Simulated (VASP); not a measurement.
This VASP 6.6.1 run on CaF2 needs a look.

Contents of INCAR:

```
  PREC = Accurate
  ENCUT = 520
  EDIFF = 1E-7
  ISMEAR = 0
  SIGMA = 0.01
  LREAL = False
  LASPH = True
  NELM = 86
  ALGO = Normal
  ISIF = 2
  LWAVE = False
  LCHARG = False
  GGA = B5
  ALDAX = 1.0
  AGGAX = 1.0
  AGGAC = 1.0
  ALDAC = 0.0
  LORBIT = 10
```

The input CaF2.cif:

```cif
data_CaF2
_cell_length_a 3.53250200
_cell_length_b 4.16743900
_cell_length_c 5.97777800
_cell_angle_alpha 90.00000000
_cell_angle_beta 90.00000000
_cell_angle_gamma 90.00000000
_space_group_name_H-M_alt 'Pmc2_1'
_space_group_name_Hall 'P 2c -2'
_space_group_IT_number 26
loop_
_space_group_symop_operation_xyz
'x,y,z'
'-x,-y,z+1/2'
'-x,y,z'
'x,-y,z+1/2'
loop_
_atom_site_label
_atom_site_type_symbol
_atom_site_symmetry_multiplicity
_atom_site_Wyckoff_symbol
_atom_site_fract_x
_atom_site_fract_y
_atom_site_fract_z
_atom_site_occupancy
Ca1 Ca 2 a 0.0000000000 0.8550330000 0.2019110000 1
F1 F 2 b 0.5000000000 0.9103650000 0.4800810000 1
F2 F 2 a 0.0000000000 0.3668200000 0.3510080000 1
```

Contents of KPOINTS:

```
Automatic mesh
0
Gamma
  4 3 2
```

File POSCAR:

```
Ca F 
 1.0000000000000000
     3.5325020000000000    0.0000000000000000    0.0000000000000000
     0.0000000000000000    4.1674389999999999    0.0000000000000000
     0.0000000000000000    0.0000000000000000    5.9777779999999998
 Ca  F  
   2   4
Cartesian
  0.0000000000000000  3.5632978704870002  1.2069791337580003
  0.0000000000000000  0.6041411295129998  4.1958681337580002
  1.7662510000000000  3.7938906052349997  2.8698176400180002
  1.7662510000000000  0.3735483947650001  5.8587066400180001
  0.0000000000000000  1.5286999739799998  2.0982479002240000
  0.0000000000000000  2.6387390260200001  5.0871369002239994
```

Potentials or basis: VASP PAW PBE potentials, release 64 (Ca_sv, F).

Launch:

```bash
$ ase convert -i cif -o vasp CaF2.cif POSCAR
$ cat potpaw_PBE.64/Ca_sv/POTCAR potpaw_PBE.64/F/POTCAR > POTCAR
$ mpirun -np 1 vasp_std > vasp.out
```

OUTCAR:

```text
PREC = Accurate
   ENCUT = 520
   EDIFF = 1E-7
   ISMEAR = 0
   LREAL = False
   LASPH = True
   NELM = 86
   ISIF = 2
   GGA = B5
   LORBIT = 10

 ion  position               nearest neighbor table
   1  0.000  0.855  0.202-   5 2.22   6 2.29   5 2.31   4 2.42   4 2.42   3 2.44   3 2.44
   2  0.000  0.145  0.702-   6 2.22   5 2.29   6 2.31   3 2.42   3 2.42   4 2.44   4 2.44
   3  0.500  0.910  0.480-   2 2.42   2 2.42   1 2.44   1 2.44
   4  0.500  0.090  0.980-   1 2.42   1 2.42   2 2.44   2 2.44
   5  0.000  0.367  0.351-   1 2.22   2 2.29   1 2.31
   6  0.000  0.633  0.851-   2 2.22   1 2.29   2 2.31

  LATTYP: Found a simple orthorhombic cell.
[... 207 lines left out ...]
     3.532502000  0.000000000  0.000000000     0.283085473  0.000000000  0.000000000
     0.000000000  4.167439000  0.000000000     0.000000000  0.239955522  0.000000000
     0.000000000  0.000000000  5.977778000     0.000000000  0.000000000  0.167286239

 POSITION                                       TOTAL-FORCE (eV/Angst)
 -----------------------------------------------------------------------------------
      0.00000      3.56330      1.20698         0.000000      0.001520      0.011050
      0.00000      0.60414      4.19587         0.000000     -0.001520      0.011050
      1.76625      3.79389      2.86982         0.000000      0.001660     -0.008494
      1.76625      0.37355      5.85871         0.000000     -0.001660     -0.008494
      0.00000      1.52870      2.09825         0.000000      0.027121     -0.002556
      0.00000      2.63874      5.08714         0.000000     -0.027121     -0.002556
 -----------------------------------------------------------------------------------
    total drift:                                0.000000      0.000000      0.000895

  FREE ENERGIE OF THE ION-ELECTRON SYSTEM (eV)
  ---------------------------------------------------
  free  energy   TOTEN  =       -32.9172861599 eV

  energy  without entropy=      -32.9172861599  energy(sigma->0) =      -32.91728616

 total charge

# of ion       s       p       d       tot
------------------------------------------
    1        2.020   5.863   0.227   8.110
    2        2.020   5.863   0.227   8.110
    3        1.723   4.369   0.000   6.092
    4        1.723   4.369   0.000   6.092
    5        1.725   4.383   0.000   6.108
    6        1.725   4.383   0.000   6.108
--------------------------------------------------
tot         10.936  29.232   0.453  40.621
```

On the terminal:

```text
POSCAR found type information on POSCAR CaF
 POSCAR found :  2 types and       6 ions
 scaLAPACK will be used
 -----------------------------------------------------------------------------
|                                                                             |
|                                                                             |
|     You enforced a specific xc type in the INCAR file but a different       |
|     I HOPE YOU KNOW WHAT YOU ARE DOING!                                     |
|                                                                             |
 -----------------------------------------------------------------------------

 LDA part: xc-table for (Slater(with rela. corr.)+VWN5), standard interpolation
 POSCAR, INCAR and KPOINTS ok, starting setup
 FFT: planning ... GRIDC
 FFT: planning ... GRID_SOFT
 FFT: planning ... GRID
 WAVECAR not read
 entering main loop
```

Question: How did it end, and where is the flaw?

Answer: The calculation finished and met its thresholds. The input holds a flaw that was put in on purpose: cell typed in bohr. The program doesn't stop on it, so the numbers can't be trusted though the run ends normally.

Timing: the VASP run behind this (6 atoms in its input) needed 48 s of wall time on one MPI rank of AMD EPYC 9R45 (Zen 5). The host was shared with other jobs.
